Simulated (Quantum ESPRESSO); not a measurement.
MgTe under changes of volume

One of the cells (32.423 Å³/atom); the others are scaled copies at fixed shape and fractional positions:

```
Te Mg
1.0
     4.52000    0.00000    0.00000
    -2.26000    3.91443    0.00000
     0.00000    0.00000    7.33000
Te Mg
2 2
Direct
  0.66667 0.33333 0.88500
  0.33333 0.66667 0.38500
  0.66667 0.33333 0.50000
  0.33333 0.66667 0.00000
```

- Program: Quantum ESPRESSO 7.5
- Functional: PBE
- Potentials or basis: SSSP 1.3 efficiency PBE
- Cutoff: 748 eV
- Density cutoff: 5987 eV
- k mesh: 7 × 7 × 4
- Occupations: fermi-dirac, width 0.05 eV
- Spin: no spin polarisation

| volume (Å³/atom) | energy over the lowest point (meV/atom) | pressure (GPa) | gap on the mesh (eV) | largest force (eV/Å) |
| --- | --- | --- | --- | --- |
| 30.477 | ? | ? | ? | ? |
| 31.126 | 40.60 | 4.3 | 2.75 | 0.261 |
| 31.774 | 25.36 | 3.3 | 2.65 | 0.249 |
| 32.423 | 14.03 | 2.3 | 2.56 | 0.237 |
| 33.071 | 6.24 | 1.5 | 2.47 | 0.226 |
| 33.720 | 1.66 | 0.8 | 2.38 | 0.215 |
| 34.368 | 0.00 | 0.1 | 2.29 | 0.205 |

Problem. What does the run at 30.477 Å³/atom give?

Solution. Energy over the lowest point 60.17 meV/atom; pressure 5.4 GPa; gap on the mesh 2.85 eV; largest force 0.274 eV/Å.

Worked out: A Birch-Murnaghan fit of order 3 (a polynomial in V^(-2/3)) to the other rows has its minimum at 34.44 Å³/atom, just outside them, with B0 = V·E''(V) = 34 GPa and B' = 4.2 at fixed shape and positions, which overstates the stiffness. It gives 60.18 meV/atom at 30.477 Å³/atom, against the run's 60.17, and -dE/dV = 5.4 GPa, against 5.4. A straight line through the other rows of the gap, of slope -4.61 eV per unit of ln V (its deformation potential), extrapolates to 2.85 eV, against the run's 2.85.

Energies are extrapolated to zero smearing.

Caveats: spin-orbit coupling is left out, which moves the levels of the heavy elements; an odd mesh through Γ misses points on the zone boundary, where band edges often lie (some runs).

Cost: 7 timed runs behind this (PBE single point; inputs of 4 atoms) took 53 to 68 s of wall time each (median 63 s), on one thread of Arm Neoverse V1. Launch command: `OMP_NUM_THREADS=1 pw.x -in pw.in > pw.out`. The hosts were shared, so the times are rough.
